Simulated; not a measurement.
A plane-wave DFT run (scalar-relativistic PAW potentials unless the input names others): input and command.

```yaml
crystal:
  lattice:
    - [4.6660157997, 0.0, 0.0]
    - [0.0, 4.6660157997, 0.0]
    - [0.0, 0.0, 4.6660157997]
  atoms:
    - { symbol: Cs, position: [0.0, 0.0, 0.0] }
    - { symbol: I, position: [0.5, 0.5, 0.5] }
basis:
  ecutwfc: 420
kpoints:
  mp_grid: { grid: [6, 6, 6] }
hamiltonian:
  xc: pbe
  hubbard: { sites: [{ species: I, l: p, u_eff: 40.0 }] }
scf:
  occupations: { method: fixed }
  max_iter: 80
output:
  forces: true
  eigenvalues: true
  stress: true
relax:
  adjacent_minimum: "off"
  f_tol: 0.001
  max_steps: 60
  cell: { stress_tol: 0.01 }
```

```bash
dft run input.yaml --threads 1 --pin off --max-ram 1228MiB --backend cpu --events-out ev --progress --plain --runs-dir out
```

Abridged log:
```
The last accepted step is kept in <dir> (removed where the run ends without a failure and the disk answers)
Cs: projections on atomic orbitals take those of the free atom [Kr 4d10] 5s2 5p6 6s1, of charge +0.00 (hamiltonian.pseudopotentials.projection_atoms); the dataset's partial waves leave at most 8.5e-6 of an orbital's norm unspanned inside its sphere
I: projections on atomic orbitals take those of the free atom [Kr] 4d10 5s2 5p5, of charge +0.00 (hamiltonian.pseudopotentials.projection_atoms); the dataset's partial waves leave at most 9.4e-6 of an orbital's norm unspanned inside its sphere
Pseudopotentials: kind: paw
Pseudopotential: Cs, paw, valence charge 9, recommended cutoff 420 eV (normal)
Pseudopotential: I, paw, valence charge 17, recommended cutoff 420 eV (normal)
Functional definition: PBE
Crystal: 2 atoms, lattice volume = 101.587 Å³
Basis set: ecut = 420 eV, 1935 PW (Γ), exchange–correlation on 64×64×64 points (8 copies of the dense FFT grid, shifted against one another)
Bands: 17, of which v1, the nominal top of the filled ones, is band 13 counted from 1 (12 counted from 0)
Symmetry: 48 space group operations
Space group: Pm-3m (ITA 221), of the structure as read, at distance tolerance 4.7e-5 Å
k-points: 20 of 216
Initial density: superposition of atomic densities (chi_scale 0.1, normalization cell, long waves kept (reshape's long-wave potential 0.00 eV rms))
Initial wavefunctions: pseudopotential atomic-orbital guess
Functional: x = pbe(κ = 0.804, μ = 0.21951497), c = pbe(β = 0.06672455)
SCF iter   1: F=—  HF=-13182.247128 eV  |F-HF|=—  |Δ(HF+E_count)|=         —  Δρ=2.38e-2  dr2=7.99e-1  ethr=3.05e-3  ⟨swp⟩=1.0  Hψ=2032  notcnv=0  defer=11
SCF iter   2: F=—  HF=-13184.254906 eV  |F-HF|=—  |Δ(HF+E_count)|=    2.01e0  Δρ=9.70e-3  dr2=1.28e-1  ethr=3.05e-3  ⟨swp⟩=2.5  Hψ=555  notcnv=0  defer=31
SCF iter   3: F=—  HF=-13185.093558 eV  |F-HF|=—  |Δ(HF+E_count)|=   8.39e-1  Δρ=1.89e-3  dr2=3.25e-3  ethr=4.93e-4  ⟨swp⟩=2.7  Hψ=735  notcnv=0  defer=33
SCF iter   4: F=—  HF=-13185.093754 eV  |F-HF|=—  |Δ(HF+E_count)|=   1.96e-4  Δρ=5.27e-4  dr2=3.42e-4  ethr=1.25e-5  ⟨swp⟩=3.0  Hψ=851  notcnv=0  defer=35
SCF iter   5: F=—  HF=-13185.094327 eV  |F-HF|=—  |Δ(HF+E_count)|=   5.72e-4  Δρ=1.36e-4  dr2=2.11e-5  ethr=1.31e-6  ⟨swp⟩=2.2  Hψ=666  notcnv=0  defer=35
SCF iter   6: F=—  HF=-13185.094373 eV  |F-HF|=—  |Δ(HF+E_count)|=   4.60e-5  Δρ=1.24e-5  dr2=2.20e-7  ethr=8.12e-8  ⟨swp⟩=2.0  Hψ=538  notcnv=0  defer=35
SCF iter   7: F=-13185.094373 eV  HF=-13185.094373 eV  |F-HF|=1.88e-9  |Δ(HF+E_count)|=   7.09e-7  Δρ=1.78e-6  dr2=4.10e-9  ethr=3.85e-10  ⟨swp⟩=10.2  Hψ=2259  notcnv=0
SCF 1 converged in 7 iterations: F = -13185.094373 eV  dr2 = 4.10e-9
relax step   1: F+E_penalty+E_count = -13185.09437332 eV  Δ(F+E_penalty+E_count) = +0.000e0 eV  max|allowed force component| = 2.155e-29 eV/Å  Δτ_max = 0.0000 Å  P = +1.514 GPa  Ω = 101.587 Å³  (7 SCF iters, dr2 threshold 1.00e-7 eV, accepted)
Crystal: 2 atoms, lattice volume = 106.092 Å³
Basis set: ecut = 420 eV, 2103 PW (Γ), exchange–correlation on 64×64×64 points (8 copies of the dense FFT grid, shifted against one another)
Initial density: handed on by an earlier stage of this run
Initial wavefunctions: those handed on with the density
SCF iter   1: F=—  HF=-13185.130366 eV  |F-HF|=—  |Δ(HF+E_count)|=         —  Δρ=7.70e-4  dr2=7.62e-4  ethr=2.89e-6  ⟨swp⟩=2.6  Hψ=2058  notcnv=0  defer=36
   ...
SCF iter   4: F=—  HF=-13185.186723 eV  |F-HF|=—  |Δ(HF+E_count)|=   2.96e-8  Δρ=1.14e-6  dr2=2.24e-9  ethr=1.71e-10  ⟨swp⟩=2.5  Hψ=613  notcnv=0  defer=4
SCF iter   5: F=-13185.186723 eV  HF=-13185.186723 eV  |F-HF|=5.64e-11  |Δ(HF+E_count)|=   1.30e-9  Δρ=1.62e-7  dr2=3.46e-11  ethr=3.01e-12  ⟨swp⟩=7.8  Hψ=1939  notcnv=0
SCF 7 converged in 5 iterations: F = -13185.186723 eV  dr2 = 3.46e-11
relax step   7: F+E_penalty+E_count = -13185.18672322 eV  Δ(F+E_penalty+E_count) = -1.466e-5 eV  max|allowed force component| = 6.853e-30 eV/Å  Δτ_max = 0.0000 Å  P = +0.002 GPa  Ω = 125.906 Å³  energy of the carried Pulay correction = -1.500e-5 eV  (5 SCF iters, dr2 threshold 7.82e-10 eV, accepted)
SCF iter   1: F=—  HF=-13185.185564 eV  |F-HF|=—  |Δ(HF+E_count)|=         —  Δρ=9.38e-5  dr2=2.31e-7  ethr=5.03e-7  ⟨swp⟩=3.1  Hψ=2480  notcnv=0  defer=38
SCF iter   2: F=—  HF=-13185.186440 eV  |F-HF|=—  |Δ(HF+E_count)|=   8.75e-4  Δρ=4.71e-5  dr2=5.75e-8  ethr=8.87e-10  ⟨swp⟩=3.0  Hψ=656  notcnv=0  defer=36
SCF iter   3: F=—  HF=-13185.186739 eV  |F-HF|=—  |Δ(HF+E_count)|=   2.99e-4  Δρ=7.89e-7  dr2=3.56e-10  ethr=2.21e-10  ⟨swp⟩=2.0  Hψ=500  notcnv=0  defer=37
SCF iter   4: F=—  HF=-13185.186739 eV  |F-HF|=—  |Δ(HF+E_count)|=   5.64e-8  Δρ=1.76e-7  dr2=3.42e-11  ethr=1.37e-12  ⟨swp⟩=2.1  Hψ=603  notcnv=0  defer=37
SCF iter   5: F=—  HF=-13185.186739 eV  |F-HF|=—  |Δ(HF+E_count)|=  8.11e-10  Δρ=3.51e-8  dr2=1.07e-12  ethr=1.31e-13 (applied; sched 1.00e-12)  ⟨swp⟩=2.0  Hψ=500  notcnv=0  defer=37
SCF iter   6: F=-13185.186739 eV  HF=-13185.186739 eV  |F-HF|=0.00e0  |Δ(HF+E_count)|=  7.28e-12  Δρ=6.34e-9  dr2=5.38e-14  ethr=1.00e-12  ⟨swp⟩=10.2  Hψ=2218  notcnv=0
SCF 8 converged in 6 iterations: F = -13185.186739 eV  dr2 = 5.38e-14
SCF converged after 6 iterations
Free energy (F): -13185.186739 eV
Harris-Foulkes:  -13185.186739 eV  (|F-HF|=0.00e0)
Internal energy: -13185.186739 eV  (E = F + TS)
E sigma→0 (E₀):  -13185.186739 eV
Fermi energy:    -6.127261 eV
--- Forces (eV/Å), atoms counted from 1 ---
  atom   1  Cs     0.00000000     0.00000000     0.00000000
  atom   2  I      0.00000000     0.00000000     0.00000000
--- Stress (GPa, compression-positive) ---
        0.001750       0.000000       0.000000
        0.000000       0.001750       0.000000
        0.000000       0.000000       0.001750
  P = ⅓ Tr σ = 0.0017 GPa (0.017 kbar)
Occupation matrices written to <dir>
--- Relaxed structure (6 steps of the walk, 6 accepted, 2 SCFs on fresh bases) ---
  F+E_penalty+E_count = -13185.18673875 eV   max|allowed force component| = 8.858e-30 eV/Å   (the final SCF, on the basis selected at the relaxed cell)
  cell:  # Å, volume = 125.9060 Å³
    - [5.01205119, 0.0, 0.0]
    - [0.0, 5.01205119, 0.0]
    - [0.0, 0.0, 5.01205119]
  atoms:
    - { symbol: Cs, position: [0.0, 0.0, 0.0] }
    - { symbol: I, position: [0.5, 0.5, 0.5] }
```

Q: What should be changed?

A: The fault is an enormous or negative U (hamiltonian.hubbard: not typed → {"sites": [{"species": "I", "l": "p", "u_eff": 40.0}]}, the first being the value of the sound run). Setting it back cures it. The run converged all the same, with an energy at zero smearing 783 meV/atom above the reference's (the Hamiltonian itself differs), a relaxed volume of 62.95 Å³/atom, pressure 0.00 GPa, largest force 0.000 eV/Å, gap on the mesh 11.31 eV, so convergence alone doesn't show that an input is right. A reference run from the same start on usual settings converged, and the end of its own relaxation has a relaxed volume of 50.79 Å³/atom, pressure 0.00 GPa, largest force 0.000 eV/Å, gap on the mesh 3.69 eV.

It took 29 s on 1 thread of Intel(R) Xeon(R) Platinum 8259CL CPU @ 2.50GHz (Skylake/Cascade Lake) (shared host), peak memory 0.46 GiB.